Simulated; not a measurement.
**AlCu: rattling a relaxed structure**

The structure comes from a generated guess, relaxed at this level; another structure or a mixture of phases may lie lower.

Theory: DFT PBE, scalar-relativistic, plane waves, PAW. Settings: cutoff 420 eV, Γ-centred mesh 24×24×14 on the computed 2-atom cell, Gaussian smearing of 0.10 eV; no spin polarisation.

The cell below (2 atoms, space group P-6m2 (No. 187)) is relaxed within its symmetry.

```
Al Cu
1.0
     2.79154    0.00000    0.00000
    -1.39577    2.41754    0.00000
     0.00000    0.00000    4.07100
Al Cu
1 1
Direct
  0.00000 0.00000 0.00000
  0.33333 0.66667 0.50000
```

For the test a repeat of it with 8 atoms (edges 4.07, 5.58, 5.58 Å) was strained at random (σ = 1.5 % a component), the atoms were moved at random (σ = 0.10 Å), and all was relaxed again on a coarse 6×6×6 mesh (in the run’s order of axes) with 0.20 eV smearing, with no symmetry imposed.

Question: What happens?

Answer: It returns, within 1 meV/atom of the unmoved cell on that mesh and with the same symmetry when read at 0.1 Å. No instability shows in this cell; modes of other wave vectors, which need another repeat, aren't tested. Another cell of AlCu relaxed alike, in C2/m (a cell as deposited in COD), lies 90 meV/atom lower, so this cell isn't the stable form at this level.

Wall times, where recorded: PBE single point (8 atoms), 12 s on one thread; PBE cell relaxation (3 runs, 2 to 10 atoms), 38 s to 5.5 min each on 1 to 4 threads. They ran on Arm Neoverse V2. This isn't a like-for-like benchmark. The hosts were shared, so the times are rough. The program was a development build.
